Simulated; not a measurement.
## TlNi2S2: pressure against volume

TlNi2S2, I4/mmm, a = 3.755 Å, c = 12.527 Å. The structure is a COD entry; whether it is the stable form wasn't checked. The program: PBE+D3(BJ), PAW, 420 eV, Γ-centred 14×14×14 mesh on 5 atoms, Gaussian smearing 0.10 eV; no spin polarisation. Shape and atoms are relaxed at each volume; pressure is positive in compression.

```
V (Å³/atom) P (GPa)
     16.072        ?
     16.601     3.99
     17.131     1.83
     17.661     0.01
     18.191    -1.44
     18.721    -2.20
```

Task: Take V0 = 17.661 Å³/atom, count pressures from its P0 = 0.01 GPa, fit the third-order Birch–Murnaghan form to the other rows, and predict the missing pressure.

Result: With the Eulerian strain f = ½[(V0/V)^(2/3) − 1] and y = (P − P0)/[3f(1 + 2f)^(5/2)], the form is the line y = B0 + 1.5 B0 (B0′ − 4) f. Rows (f, y): 0.02106, 56.8; 0.01026, 56.2; -0.00976, 52.0; -0.01906, 42.6. Means f = 0.0006250, y = 51.900; Σ(Δf)² = 0.001006, ΣΔfΔy = 0.3236; the slope is their ratio. y = 51.70 + 321.7 f GPa, so B0 = 51.7 GPa and B0′ = 4 + 2 × (321.7)/(3 × 51.70) = 8.15. At V = 16.072, f = 0.03244, y = 62.14 and P = 7.09 GPa. The run gave 6.49 GPa, so the fit is 0.60 GPa too high, 6.9 % of the span of the series, against an rms of 0.11 GPa on the fitted rows. The row lies outside the fitted range. A fourth-order term fitted to the same rows gives P = 5.83 GPa at this row's volume (the line 7.09, the run 6.49), no gain. A B0′ outside 2 to 8 is unusual except in layered or molecular crystals, and here it hangs on few rows.

Spin polarisation was left out, and a magnetic state may lie lower. In 2 of the 6 runs an atom lies near a switch of its D3 coefficient C6 between reference coordination numbers, so the dispersion energy changes steeply there and can bend the curve. Spin–orbit coupling is left out, which can shift energies with elements as heavy as these.

Cost: 6 runs of about 20 core-minutes in all, on Arm Neoverse V1 (shared hosts).